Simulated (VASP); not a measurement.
CaTiO3:

```
Ca Ti O
1.0
     3.84320    0.00000    0.00000
     0.00000    3.84320    0.00000
     0.00000    0.00000    3.84320
Ca Ti O
1 1 3
Direct
  0.50000 0.50000 0.50000
  0.00000 0.00000 0.00000
  0.00000 0.50000 0.00000
  0.00000 0.00000 0.50000
  0.50000 0.00000 0.00000
```

Measurements of this composition are mostly on another form, of space group No. 62.

Base run:

| Quantity | Value |
| --- | --- |
| Program | VASP 6.6.1 |
| Functional | r2SCAN |
| Potentials or basis | VASP PAW PBE potentials, release 64 (Ca_sv, Ti_sv, O) |
| Cutoff | 520 eV |
| k mesh | 8 × 8 × 8 |
| Occupations | gaussian, width 0.02 eV |
| Spin | no spin polarisation |

Its results: band gap on the k mesh 2.36 eV, indirect (least direct gap 2.84 eV).

Problem. The run is repeated on the same cell with these changes: functional from r2SCAN to TB-mBJ. What comes out?

Solution. Band gap on the k mesh 2.92 eV, indirect (least direct gap 3.43 eV).

Wall-clock times with 5 atoms in the input: TB-mBJ band structure, 3 min; r2SCAN band structure, 4.8 min. They ran on one MPI rank of AMD EPYC 9R45 (Zen 5). Launch command: `mpirun -np 1 vasp_std > vasp.out`. Each time covers all that its run computed. The hosts were shared, so the times are rough.
